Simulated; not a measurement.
**K2S under strain**

These are results of DFT PBE, scalar-relativistic, plane waves, PAW, not measurements. (420 eV cutoff, 6×6×4 k-mesh, Gaussian smearing of 0.02 eV, no spin polarisation)

The relaxed crystal:

```xyz
6
Lattice="3.7310 3.7310 0.0000 -3.7310 3.7310 0.0000 0.0000 0.0000 7.4621" Properties=species:S:1:pos:R:3 pbc="T T T"
K     1.8655    1.8655    5.5966
K    -1.8655    1.8655    5.5966
K    -1.8655    1.8655    1.8655
K     1.8655    1.8655    1.8655
S     0.0000    0.0000    0.0000
S     0.0000    3.7310    3.7310
```

Deformation: biaxial strain in the a-b plane, with the length and tilt of c and the atoms relaxed, all within the symmetry that the strain leaves. Energies are extrapolated to zero smearing. Gaps are Kohn–Sham gaps over the whole zone.

```
strain (%)  ΔE (meV/atom) a (Å) b (Å) c (Å) gap (eV)
      -4.5           17.7  5.039  5.039  7.684      2.41
      -3.0            7.8  5.118  5.118  7.607      2.38
      -1.5            1.9  5.197  5.197  7.531      2.35
      +0.0            0.0  5.276  5.276  7.462      2.32
      +1.5            1.8  5.356  5.356  7.395      2.25
      +3.0            7.1  5.435  5.435  7.338      2.18
      +4.5           15.8  5.514  5.514  7.284      2.11
```

Problem. What stiffness (1/V) d²E/dε² at zero strain does a cubic fit over all points give?

Solution. A cubic fit gives (1/V) d²E/dε² = 77 GPa at zero strain (twice the biaxial modulus).

Problem. How does the free axis c answer a small strain?

Solution. Between the innermost points its strain is -0.61 times the applied one.

Problem. How fast does the gap move with strain on either side?

Solution. -21 meV per percent on the compressed side and -46 meV per percent on the stretched side.

Cost: 14 of the runs behind this (inputs of 6 atoms) needed 18 to 83 s of wall time each (median 56 s), on one thread (processor not recorded). Among them: PBE single point, 18 s; PBE cell relaxation (6 runs), 47 to 83 s each. This isn't a like-for-like benchmark. The program was a development build.
